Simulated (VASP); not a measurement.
Wanted: the native input for a VASP 6.6.1 run.

* Task: density of states
* Functional: r2SCAN
* Potentials or basis: VASP PAW PBE potentials, release 64 (Pt, Al)
* Cutoff: 520 eV
* k mesh: 5 × 5 × 5
* Occupations: tetrahedron
* Spin: no spin polarisation
* Hubbard terms: Pt d U = 8 eV
* Further INCAR settings: ALGO = Normal; EDIFF = 1e-07

The structure of AlPt3 lies in POSCAR:

```
AlPt3
1.0
    3.8899317400      0.0000000000      0.0000000000
    0.0000000000      3.8899317400      0.0000000000
    0.0000000000      0.0000000000      3.8899317400
Pt Al
3 1
Direct
    0.5000000000      0.0000000000      0.5000000000
    0.5000000000      0.5000000000      0.0000000000
    0.0000000000      0.5000000000      0.5000000000
    0.0000000000      0.0000000000      0.0000000000
```

The cell comes from a database or a generator and needn't be the stable form of this composition.

These files were run (other wordings do the same):

INCAR

```
PREC = Accurate
ENCUT = 520
EDIFF = 1E-7
ISMEAR = -5
SIGMA = 0.05
LREAL = F
LASPH = T
NELM = 80
ALGO = Normal
ISIF = 2
LWAVE = F
LCHARG = F
LMAXMIX = 4
LDAU = T
LDAUTYPE = 2
LDAUL = 2 -1
LDAUU = 8 0
LDAUJ = 0 0
LDAUPRINT = 1
METAGGA = R2SCAN
LMIXTAU = T
LORBIT = 11
NEDOS = 2001
```

KPOINTS

```
Automatic mesh
0
Gamma
  5 5 5
```

Potentials or basis: VASP PAW PBE potentials, release 64 (Pt, Al).

The run is started by

```sh
$ cat potpaw_PBE.64/Pt/POTCAR potpaw_PBE.64/Al/POTCAR > POTCAR
$ mpirun -np 1 vasp_std > vasp.out
```

It gave:

```yaml
Pressure: -18.5 GPa
Band_gap_on_the_k_mesh: none (metal or under the smearing width)
Valence_electrons_inside_the_program's_atomic_spheres: Pt 10.06; Al 0.64
```

Caveat: the PAW data sets were made with another functional, which shifts forces and pressure a little; U without spin polarisation on a metal has little footing; the U is typed as a test and isn't derived for this compound; tetrahedron occupations give inexact forces and stress in metals.

Run time: 86 s on 1 thread of AMD EPYC 7R13 Processor (Zen 3), on a shared host, peak memory 0.15 GiB.
